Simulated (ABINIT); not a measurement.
Set up this calculation in ABINIT 10.8.3 (patched build), as the native input.

```
Task                : equation of state
Functional          : PBE
Potentials or basis : JTH PAW PBE v2.0
Cutoff              : 626 eV
k mesh              : 10 × 10 × 10
Occupations         : fermi-dirac, width 0.05 eV
Spin                : no spin polarisation
Fine-grid cutoff    : 1224.51 eV
```

Crystal: WO2.

```
CELL_PARAMETERS angstrom
1.62029 0.93548 4.69498
-1.62029 0.93548 4.69498
0.00000 -1.87095 4.69498
ATOMIC_POSITIONS crystal
W 0.50000 0.50000 0.50000
O 0.76373 0.76373 0.76373
O 0.23627 0.23627 0.23627
```

The cell comes from a database or a generator and needn't be the stable form of this composition.

One way to write it, as run:

run.abi

```
# Datasets: one volume each
ndtset 7
getwfk -1
scalecart1 3*0.9795861087
scalecart2 3*0.9864848297
scalecart3 3*0.9932883884
scalecart4 3*1.0000000000
scalecart5 3*1.0066227096
scalecart6 3*1.0131594038
scalecart7 3*1.0196128224

# Pseudopotentials
pp_dirpath "./"
pseudos "W.GGA_PBE-JTH.xml, O.GGA_PBE-JTH.xml"

# Structure
acell 5.054037211 5.054037211 5.0540372111 Angstrom
rprim
     0.3205938128     0.1850949241     0.9289561218
    -0.3205938128     0.1850949241     0.9289561218
     0.0000000000    -0.3701898483     0.9289561218
ntypat 2
znucl 74 8
natom 3
typat 1 2 2
xred
     0.5000000000     0.5000000000     0.5000000000
     0.7637330000     0.7637330000     0.7637330000
     0.2362670000     0.2362670000     0.2362670000

# Plane-wave basis
ecut 23.0
pawecutdg 45.0
pawxcdev 0

# k points
kptopt 1
ngkpt 10 10 10
nshiftk 1
shiftk 0.0 0.0 0.0

# Exchange and correlation
ixc 11

# Bands and occupations
nband 17
occopt 3
tsmear 0.00183747

# SCF cycle
nstep 100
tolvrs 1.0e-9

# Output
iomode 3
prtwf 1
prtden 0
prteig 0
prtebands 0
enunit 1
```

Potentials or basis: JTH PAW PBE v2.0.

Run with:

```bash
$ abinit run.abi > log 2>&1
```

Results of the run:

```
Equilibrium volume                        : 13.02 Å³/atom (rough: see the caveat)
Bulk modulus at fixed shape and positions : 223 GPa (rough)
```

Caveat: pressures at fixed basis lie under the slope of the energies; the minimum lies near or beyond the end of the volumes run; the cell was scaled at fixed shape and fractional positions, which overstates the stiffness of a crystal with free parameters, most of all of layers and chains.

It took 25 min on 1 thread of Arm Neoverse V1 (shared host), peak memory 0.29 GiB.
